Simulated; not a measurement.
# PbO (Litharge) (P4/nmm): a series of runs

Aim: see how the results for PbO (Litharge) move with the level of theory and the settings. Levels: revPBE+D3(BJ), revPBE+D4, PBE. Tasks: relaxation of cell and atoms, single point.

Program: an electronic-structure code. These are calculated values, not measurements. Logs are shortened: lines on timing, memory, paths and dates and some standing lists are left out, and cuts for length are marked.

**1. Starting point**

The structure is tetragonal, space group P4/nmm (No. 129). Conventional cell: a = 3.990 Å, b = 3.990 Å, c = 5.010 Å, α = 90.00°, β = 90.00°, γ = 90.00°. Pb (site symmetry 4mm) has 4 O at 2.33 Å as nearest neighbours. O (site symmetry -4m2) has 4 Pb at 2.33 Å as nearest neighbours.

**2. Relaxation of cell and atoms, revPBE+D3(BJ)**

The input, input.yaml:

```yaml
crystal:
  lattice:
    - [3.99, 0.0, 0.0]
    - [0.0, 3.99, 0.0]
    - [0.0, 0.0, 5.01]
  atoms:
    - { symbol: Pb, position: [0.5, 0.0, 0.76] }
    - { symbol: Pb, position: [0.0, 0.5, 0.24] }
    - { symbol: O, position: [0.5, 0.5, 0.0] }
    - { symbol: O, position: [0.0, 0.0, 0.0] }
hamiltonian:
  xc: revpbe
  pseudopotentials: { kind: paw }
  dispersion: d3bj
kpoints:
  mp_grid: { grid: [7, 7, 6] }
scf:
  occupations: { method: fermi_dirac, width: 0.05 }
output:
  forces: true
  stress: true
relax:
  f_tol: 0.01
  max_steps: 40
  cell: { stress_tol: 0.05 }
```

Potentials or basis: built-in PAW.

Command:

```console
> dft run input.yaml --threads 2 --pin off --max-ram 5632MiB --backend cpu --events-out ev --progress --plain --runs-dir out
```

What it wrote:

```text
Warning: RAYON_NUM_THREADS=2 ignored (pool sized by the plan → 2); use --threads N
Engine: dft, x86_64-unknown-linux-gnu
Pseudopotentials: kind: paw
Pseudopotential: Pb, paw, valence charge 14, recommended cutoff 420 eV (normal), Pb.paw
Pseudopotential: O, paw, valence charge 6, recommended cutoff 420 eV (normal), O.paw
Functional definition: revPBE
  parameter kappa = 1.245
  parameter beta = 0.06672455060314922
  exchange = pbe_x(kappa = kappa, mu = beta*pi^2/3)
  correlation = pbe_c(beta = beta)
Crystal: 4 atoms, lattice volume = 79.760 Å³
Basis set: ecut = 420 eV, 1569 PW (Γ), exchange–correlation on 54×54×72 points (8 copies of the dense FFT grid, shifted against one another)
Bands: 24, of which v1, the nominal top of the filled ones, is band 20 counted from 1 (19 counted from 0)
Symmetry: 16 space group operations
Space group: P4/nmm (ITA 129), of the structure as read, at distance tolerance 4.3e-5 Å
k-points: 40 of 294
Non-local potential: Pb, projectors of the file, l = 0: 2, l = 1: 2, l = 2: 2, l = 3: 2
Non-local potential: O, projectors of the file, l = 0: 2, l = 1: 2, l = 2: 1
PAW form: soft (Blöchl's): semilocal exchange-correlation on the pseudo side does not see the compensation charge
PAW frozen core: Pb, regenerated for the run's functional, and the local potential with it (the file was generated under x = pbe(κ = 0.804, μ = 0.2195149727645171), c = pbe(β = 0.06672455060314922))
PAW frozen core: O, regenerated for the run's functional, and the local potential with it (the file was generated under x = pbe(κ = 0.804, μ = 0.2195149727645171), c = pbe(β = 0.06672455060314922))
PAW one-centre angular grid: Pb, 590 points (default); XC on 64 Gauss nodes
PAW one-centre angular grid: O, 110 points (default); XC on 64 Gauss nodes
Initial density: superposition of atomic densities (neutral atoms: chi_scale 0, normalization atom), corrected by the library's trained network
Initial wavefunctions: pseudopotential atomic-orbital guess
Functional: x = revpbe(κ = 1.245, μ = 0.2195149727645171), c = pbe(β = 0.06672455060314922)
SCF iter   1: F=—  HF=-24973.082330 eV  |F-HF|=—  |Δ(HF+E_count)|=         —  Δρ=3.23e-3  dr2=8.57e-3  ethr=1.77e-3  ⟨swp⟩=6.1  Hψ=4361  notcnv=0
preconditioner: auto → Resta (q_TF=auto, 2.432 Å⁻¹)  ε∞=3.9  [insulator: Δε(μ)=1.469 eV  Ē_g=15.379 eV  σ=0.050 eV  W_gap=1.00  n_scr=18 (ndim 8)  ℏωp=26.3 eV  f_vac=0.035  D(μ)=0.00/eV (n_scr^D=0)  ε∞_Penn≈3.9]
SCF iter   2: F=—  HF=-24973.082520 eV  |F-HF|=—  |Δ(HF+E_count)|=   1.90e-4  Δρ=1.70e-3  dr2=1.28e-3  ethr=2.14e-5  ⟨swp⟩=2.0  Hψ=2174  notcnv=0
SCF iter   3: F=—  HF=-24973.082645 eV  |F-HF|=—  |Δ(HF+E_count)|=   1.25e-4  Δρ=7.76e-4  dr2=4.80e-4  ethr=3.21e-6  ⟨swp⟩=3.0  Hψ=1760  notcnv=0
SCF iter   4: F=—  HF=-24973.082768 eV  |F-HF|=—  |Δ(HF+E_count)|=   1.23e-4  Δρ=2.01e-4  dr2=3.03e-5  ethr=1.20e-6  ⟨swp⟩=2.9  Hψ=1753  notcnv=0
SCF iter   5: F=—  HF=-24973.082769 eV  |F-HF|=—  |Δ(HF+E_count)|=   1.25e-6  Δρ=5.41e-5  dr2=2.76e-6  ethr=7.57e-8  ⟨swp⟩=2.0  Hψ=1293  notcnv=0
SCF iter   6: F=—  HF=-24973.082776 eV  |F-HF|=—  |Δ(HF+E_count)|=   6.19e-6  Δρ=1.09e-5  dr2=1.01e-7  ethr=6.90e-9  ⟨swp⟩=2.1  Hψ=1766  notcnv=0
SCF iter   7: F=-24973.082776 eV  HF=-24973.082776 eV  |F-HF|=1.76e-8  |Δ(HF+E_count)|=   4.11e-7  Δρ=2.31e-6  dr2=5.29e-9  ethr=2.50e-10  ⟨swp⟩=5.3  Hψ=3664  notcnv=0
SCF 1 converged in 7 iterations: F = -24973.082776 eV  dr2 = 5.29e-9
relax step   1: F+E_penalty+E_count = -24973.08277593 eV  Δ(F+E_penalty+E_count) = +0.000e0 eV  max|allowed force component| = 1.392e-1 eV/Å  Δτ_max = 0.0000 Å  P = +1.336 GPa  Ω = 79.760 Å³  (7 SCF iters, dr2 threshold 1.00e-7 eV, accepted)
Crystal: 4 atoms, lattice volume = 81.239 Å³
Basis set: ecut = 420 eV, 1593 PW (Γ), exchange–correlation on 54×54×72 points (8 copies of the dense FFT grid, shifted against one another)
Initial density: handed on by an earlier stage of this run
Initial wavefunctions: those handed on with the density
iter 1 solved again at ethr=1.06e-5 eV; its pass at ethr=3.10e-3 eV (dr2=4.22e-3 eV) is discarded
SCF iter   1: F=—  HF=-24973.091314 eV  |F-HF|=—  |Δ(HF+E_count)|=         —  Δρ=2.05e-3  dr2=4.26e-3  ethr=1.06e-5  ⟨swp⟩=1.9  Hψ=6393  notcnv=0
preconditioner: auto → Resta (q_TF=auto, 2.424 Å⁻¹)  ε∞=3.9  [insulator: Δε(μ)=1.550 eV  Ē_g=15.264 eV  σ=0.050 eV  W_gap=1.00  n_scr=18 (ndim 8)  ℏωp=26.1 eV  f_vac=0.043  D(μ)=0.00/eV (n_scr^D=0)  ε∞_Penn≈3.9]
SCF iter   2: F=—  HF=-24973.090521 eV  |F-HF|=—  |Δ(HF+E_count)|=   7.93e-4  Δρ=8.91e-4  dr2=1.10e-3  ethr=1.06e-5  ⟨swp⟩=2.1  Hψ=1757  notcnv=0
SCF iter   3: F=—  HF=-24973.090512 eV  |F-HF|=—  |Δ(HF+E_count)|=   9.32e-6  Δρ=6.79e-4  dr2=3.39e-4  ethr=2.74e-6  ⟨swp⟩=2.4  Hψ=1604  notcnv=0
SCF iter   4: F=—  HF=-24973.090456 eV  |F-HF|=—  |Δ(HF+E_count)|=   5.58e-5  Δρ=2.00e-4  dr2=3.62e-5  ethr=8.48e-7  ⟨swp⟩=2.0  Hψ=1221  notcnv=0
SCF iter   5: F=—  HF=-24973.090486 eV  |F-HF|=—  |Δ(HF+E_count)|=   3.00e-5  Δρ=4.70e-5  dr2=2.41e-6  ethr=9.05e-8  ⟨swp⟩=2.0  Hψ=1261  notcnv=0
SCF iter   6: F=-24973.090492 eV  HF=-24973.090491 eV  |F-HF|=4.56e-7  |Δ(HF+E_count)|=   5.08e-6  Δρ=1.15e-5  dr2=1.45e-7  ethr=1.00e-9  ⟨swp⟩=5.5  Hψ=3849  notcnv=0
SCF 2 converged in 6 iterations: F = -24973.090492 eV  dr2 = 1.45e-7
relax step   2: F+E_penalty+E_count = -24973.09049156 eV  Δ(F+E_penalty+E_count) = -7.716e-3 eV  max|allowed force component| = 4.329e-3 eV/Å  Δτ_max = 0.0005 Å  P = -0.311 GPa  Ω = 81.239 Å³  energy of the carried Pulay correction = -2.536e-3 eV  (6 SCF iters, dr2 threshold 4.00e-7 eV, accepted)
Crystal: 4 atoms, lattice volume = 80.253 Å³
Basis set: ecut = 420 eV, 1561 PW (Γ), exchange–correlation on 54×54×72 points (8 copies of the dense FFT grid, shifted against one another)
iter 1 solved again at ethr=2.04e-6 eV; its pass at ethr=3.10e-3 eV (dr2=8.15e-4 eV) is discarded
SCF iter   1: F=—  HF=-24973.093664 eV  |F-HF|=—  |Δ(HF+E_count)|=         —  Δρ=9.47e-4  dr2=7.45e-4  ethr=2.04e-6  ⟨swp⟩=2.1  Hψ=6642  notcnv=0
preconditioner: auto → Resta (q_TF=auto, 2.429 Å⁻¹)  ε∞=4.0  [insulator: Δε(μ)=1.474 eV  Ē_g=15.257 eV  σ=0.050 eV  W_gap=1.00  n_scr=18 (ndim 8)  ℏωp=26.2 eV  f_vac=0.033  D(μ)=0.00/eV (n_scr^D=0)  ε∞_Penn≈4.0]
SCF iter   2: F=—  HF=-24973.093542 eV  |F-HF|=—  |Δ(HF+E_count)|=   1.21e-4  Δρ=4.70e-4  dr2=1.51e-4  ethr=1.86e-6  ⟨swp⟩=2.0  Hψ=1651  notcnv=0
[... 33 lines left out ...]
SCF iter   4: F=—  HF=-24973.095616 eV  |F-HF|=—  |Δ(HF+E_count)|=   1.61e-7  Δρ=2.51e-6  dr2=2.58e-9  ethr=5.49e-10  ⟨swp⟩=2.0  Hψ=1202  notcnv=0
SCF iter   5: F=—  HF=-24973.095616 eV  |F-HF|=—  |Δ(HF+E_count)|=   9.43e-9  Δρ=4.10e-7  dr2=1.67e-10  ethr=6.46e-12  ⟨swp⟩=2.0  Hψ=1760  notcnv=0
SCF iter   6: F=-24973.095616 eV  HF=-24973.095616 eV  |F-HF|=5.46e-11  |Δ(HF+E_count)|=  4.73e-10  Δρ=1.55e-7  dr2=2.41e-11  ethr=1.00e-12  ⟨swp⟩=5.8  Hψ=3921  notcnv=0
SCF 6 converged in 6 iterations: F = -24973.095616 eV  dr2 = 2.41e-11
relax step   6: F+E_penalty+E_count = -24973.09561594 eV  Δ(F+E_penalty+E_count) = -1.074e-3 eV  max|allowed force component| = 1.075e-3 eV/Å  Δτ_max = 0.0000 Å  P = +0.020 GPa  Ω = 79.935 Å³  stress off target by 6.31e-2 GPa  SCF on the basis re-selected at this cell (its energy is not comparable with the rows above)  (6 SCF iters)
basis re-selected at this cell: Δ(F+E_penalty+E_count) = -1.074e-3 eV, ΔP = +0.018 GPa vs the last step (what re-selecting the basis moved, of the pressure what is left beyond the Pulay correction that the steps carried, after the strain that the cell walked since its last selection, with what the two solves' SCF thresholds leave and, on support functions, any second-order correction that the steps lacked; it is no measure of the basis error at this ecutwfc). The dense FFT grid was sized anew with the basis: this SCF ran on 30×30×36 points, the steps before it on 27×27×36, so part of this shift can come from that change (see relax.cell in the input reference). This SCF's stress stands 6.31e-2 GPa from its target on what of the cell is left free (relax.cell.stress_tol is 5.00e-2 GPa) and its largest allowed force component is 1.08e-3 eV/Å (relax.f_tol is 1.00e-2 eV/Å): not within both, so this SCF does not close the relaxation
Crystal: 4 atoms, lattice volume = 79.775 Å³
Basis set: ecut = 420 eV, 1569 PW (Γ), exchange–correlation on 60×60×72 points (8 copies of the dense FFT grid, shifted against one another)
iter 1 solved again at ethr=1.00e-7 eV; its pass at ethr=3.10e-3 eV (dr2=4.01e-5 eV) is discarded
SCF iter   1: F=—  HF=-24973.096003 eV  |F-HF|=—  |Δ(HF+E_count)|=         —  Δρ=2.04e-4  dr2=2.56e-5  ethr=1.00e-7  ⟨swp⟩=3.0  Hψ=6468  notcnv=0
preconditioner: auto → Resta (q_TF=auto, 2.432 Å⁻¹)  ε∞=4.0  [insulator: Δε(μ)=1.491 eV  Ē_g=15.275 eV  σ=0.050 eV  W_gap=1.00  n_scr=18 (ndim 8)  ℏωp=26.3 eV  f_vac=0.029  D(μ)=0.00/eV (n_scr^D=0)  ε∞_Penn≈4.0]
SCF iter   2: F=—  HF=-24973.095991 eV  |F-HF|=—  |Δ(HF+E_count)|=   1.13e-5  Δρ=1.17e-4  dr2=9.22e-6  ethr=6.41e-8  ⟨swp⟩=1.0  Hψ=960  notcnv=0
SCF iter   3: F=—  HF=-24973.095997 eV  |F-HF|=—  |Δ(HF+E_count)|=   5.54e-6  Δρ=3.52e-5  dr2=8.84e-7  ethr=2.30e-8  ⟨swp⟩=3.0  Hψ=1805  notcnv=0
SCF iter   4: F=—  HF=-24973.095997 eV  |F-HF|=—  |Δ(HF+E_count)|=   1.22e-7  Δρ=1.93e-5  dr2=2.45e-7  ethr=2.21e-9  ⟨swp⟩=2.0  Hψ=1574  notcnv=0
SCF iter   5: F=—  HF=-24973.095997 eV  |F-HF|=—  |Δ(HF+E_count)|=   4.17e-8  Δρ=6.80e-6  dr2=3.55e-8  ethr=6.11e-10  ⟨swp⟩=2.0  Hψ=1205  notcnv=0
SCF iter   6: F=-24973.095997 eV  HF=-24973.095997 eV  |F-HF|=1.48e-9  |Δ(HF+E_count)|=   2.26e-8  Δρ=1.83e-6  dr2=2.57e-9  ethr=2.49e-11  ⟨swp⟩=5.5  Hψ=3629  notcnv=0
SCF 7 converged in 6 iterations: F = -24973.095997 eV  dr2 = 2.57e-9
relax step   7: F+E_penalty+E_count = -24973.09599712 eV  Δ(F+E_penalty+E_count) = -3.812e-4 eV  max|allowed force component| = 2.314e-4 eV/Å  Δτ_max = 0.0028 Å  P = +0.004 GPa  Ω = 79.775 Å³  energy of the carried Pulay correction = +2.900e-4 eV  (6 SCF iters, dr2 threshold 9.97e-9 eV, accepted)
iter 1 solved again at ethr=1.46e-7 eV; its pass at ethr=3.10e-3 eV (dr2=5.84e-5 eV) is discarded
SCF iter   1: F=—  HF=-24973.095795 eV  |F-HF|=—  |Δ(HF+E_count)|=         —  Δρ=3.09e-5  dr2=4.42e-8  ethr=1.46e-7  ⟨swp⟩=3.9  Hψ=7361  notcnv=0
preconditioner: auto → Resta (q_TF=auto, 2.432 Å⁻¹)  ε∞=4.0  [insulator: Δε(μ)=1.492 eV  Ē_g=15.277 eV  σ=0.050 eV  W_gap=1.00  n_scr=18 (ndim 8)  ℏωp=26.3 eV  f_vac=0.029  D(μ)=0.00/eV (n_scr^D=0)  ε∞_Penn≈4.0]
SCF iter   2: F=—  HF=-24973.095794 eV  |F-HF|=—  |Δ(HF+E_count)|=   1.19e-6  Δρ=1.59e-5  dr2=2.11e-8  ethr=1.10e-10  ⟨swp⟩=3.1  Hψ=1961  notcnv=0
SCF iter   3: F=—  HF=-24973.095797 eV  |F-HF|=—  |Δ(HF+E_count)|=   3.49e-6  Δρ=6.65e-6  dr2=5.42e-9  ethr=5.29e-11  ⟨swp⟩=2.0  Hψ=1635  notcnv=0
SCF iter   4: F=—  HF=-24973.095798 eV  |F-HF|=—  |Δ(HF+E_count)|=   6.24e-7  Δρ=8.14e-7  dr2=5.83e-10  ethr=1.35e-11  ⟨swp⟩=2.0  Hψ=1760  notcnv=0
SCF iter   5: F=-24973.095798 eV  HF=-24973.095798 eV  |F-HF|=5.82e-11  |Δ(HF+E_count)|=  6.44e-10  Δρ=1.80e-7  dr2=2.96e-11  ethr=1.00e-12  ⟨swp⟩=4.2  Hψ=4227  notcnv=0
SCF 8 converged in 5 iterations: F = -24973.095798 eV  dr2 = 2.96e-11
relax step   8: F+E_penalty+E_count = -24973.09579771 eV  Δ(F+E_penalty+E_count) = +1.994e-4 eV  max|allowed force component| = 1.502e-4 eV/Å  Δτ_max = 0.0000 Å  P = +0.003 GPa  Ω = 79.775 Å³  stress off target by 1.20e-2 GPa  SCF on the basis re-selected at this cell (its energy is not comparable with the rows above)  (5 SCF iters)
basis re-selected at this cell: Δ(F+E_penalty+E_count) = +1.994e-4 eV, ΔP = -0.001 GPa vs the last step (what re-selecting the basis moved, of the pressure what is left beyond the Pulay correction that the steps carried, after the strain that the cell walked since its last selection, with what the two solves' SCF thresholds leave and, on support functions, any second-order correction that the steps lacked; it is no measure of the basis error at this ecutwfc). This SCF's stress stands 1.20e-2 GPa from its target on what of the cell is left free (relax.cell.stress_tol is 5.00e-2 GPa) and its largest allowed force component is 1.50e-4 eV/Å (relax.f_tol is 1.00e-2 eV/Å): within both
SCF converged after 5 iterations
Free energy (F): -24973.095798 eV
Harris-Foulkes:  -24973.095798 eV  (|F-HF|=5.82e-11)
Internal energy: -24973.095798 eV  (E = F + TS)
E sigma→0 (E₀):  -24973.095798 eV
Entropy (-TS):   -0.000000 eV (-0.000 meV/atom)
Fermi energy:    9.224087 eV
--- Per-component energies (eV) ---
  E_band       = -101.404787
  E_kinetic    = 927.154864
  E_local      = -3038.183459  (includes V_loc(G=0)·N_el)
  E_nonlocal   = 796.559546
  E_hartree    = 1203.409865
  E_xc         = -589.690386
  E_vxc        = -452.384983  (∫ρ·V_xc dr)
  E_paw        = -21152.059322  (= ΣΔE_a)
  E_vpaw       = -741.375364  (= ΣTr[D̂ρ^β])
  E_aug_tail   = 0.004843  (compensation charges beyond the density's cutoff)
  E_ewald      = -3118.604211
  E_disp       = -1.767264  (pairwise vdW)
  E_core_change = 0.079729  (= ΣΔE_core)
  E_smearing   = -0.000000  (= −TS)
  E_closure    = -0.000000  (closes the sum)
  Σ components = -24973.095798   (vs F -24973.095798, Δ=0.00e0)
--- Forces (eV/Å), atoms counted from 1 ---
  atom   1  Pb    -0.00000000     0.00000000     0.00015017
  atom   2  Pb     0.00000000     0.00000000    -0.00015017
  atom   3  O     -0.00000000     0.00000000     0.00000000
  atom   4  O      0.00000000     0.00000000    -0.00000000
  max |Σ_I F_I| component: 0.00e0 eV/Å
--- Stress (GPa, compression-positive) ---
        0.010305       0.000000      -0.000000
        0.000000       0.010305      -0.000000
       -0.000000      -0.000000      -0.012017
  P = ⅓ Tr σ = 0.0029 GPa (0.029 kbar)
--- Relaxed structure (6 steps of the walk, 6 accepted, 2 SCFs on fresh bases) ---
  F+E_penalty+E_count = -24973.09579771 eV   max|allowed force component| = 1.502e-4 eV/Å   (the final SCF, on the basis selected at the relaxed cell)
  cell:  # Å, volume = 79.7753 Å³
    - [4.048433243509929, -6.694479407163014e-34, 0.0]
    - [-6.694479407163014e-34, 4.048433243509929, 0.0]
    - [0.0, 0.0, 4.867369545694154]
  atoms:
    - { symbol: Pb, position: [0.5, 3.0168075569975684e-36, 0.7561842030774032] }
    - { symbol: Pb, position: [2.7151268012977956e-35, 0.5, 0.24381579692259714] }
    - { symbol: O, position: [0.5, 0.5, 1.321433968828568e-35] }
    - { symbol: O, position: [-2.7151268012977945e-35, -3.01680755699755e-36, -2.522737576854539e-35] }
```

It took 41 s on 2 threads of Intel Xeon at 2.50GHz (Skylake/Cascade Lake), shared host; peak memory 0.42 GiB.

What came out:

- Free energy: -24973.0958 eV
- Relaxed volume: 19.94 Å³/atom
- Relaxed cell: a = 4.048 Å, b = 4.048 Å, c = 4.867 Å, α = 90.00°, β = 90.00°, γ = 90.00°
- Space group after relaxing (to 0.05 Å): P4/nmm (No. 129)
- Energy gained by relaxing: 3.3 meV/atom
- Ionic steps: 8
- Pressure after relaxing: 0.0 GPa
- Band gap on the k mesh: 1.49 eV

Step by step:
| step | energy change (eV) | largest force (eV/Å) | volume (Å³) |
| --- | --- | --- | --- |
| 1 | 0.0000 | 0.1392 | 79.76 |
| 2 | -0.0077 | 0.0043 | 81.24 |
| 3 | -0.0108 | 0.0592 | 80.25 |
| 4 | -0.0119 | 0.0317 | 79.79 |
| 5 | -0.0118 | 0.0004 | 79.94 |
| 6 | -0.0128 | 0.0011 | 79.94 |
| 7 | -0.0132 | 0.0002 | 79.78 |
| 8 | -0.0130 | 0.0001 | 79.78 |

Final structure:
```
CELL_PARAMETERS angstrom
4.04843 0.00000 0.00000
0.00000 4.04843 0.00000
0.00000 0.00000 4.86737
ATOMIC_POSITIONS crystal
Pb 0.50000 0.00000 0.75618
Pb 0.00000 0.50000 0.24382
O 0.50000 0.50000 0.00000
O 0.00000 0.00000 0.00000
```

Caveat: odd divisions of the mesh miss points on the zone boundary, where band edges often lie, so the gap on the mesh can be too wide; the plane-wave basis is chosen anew once the cell has moved, so the energies of steps on either side of that aren't comparable; spin-orbit coupling is left out, which as a rule narrows the gap of such compounds by several tenths of an eV; the PAW data sets come from PBE, with cores solved anew for the run's functional, which leaves a small shift of forces and pressure.

[end of part 1 of 2]
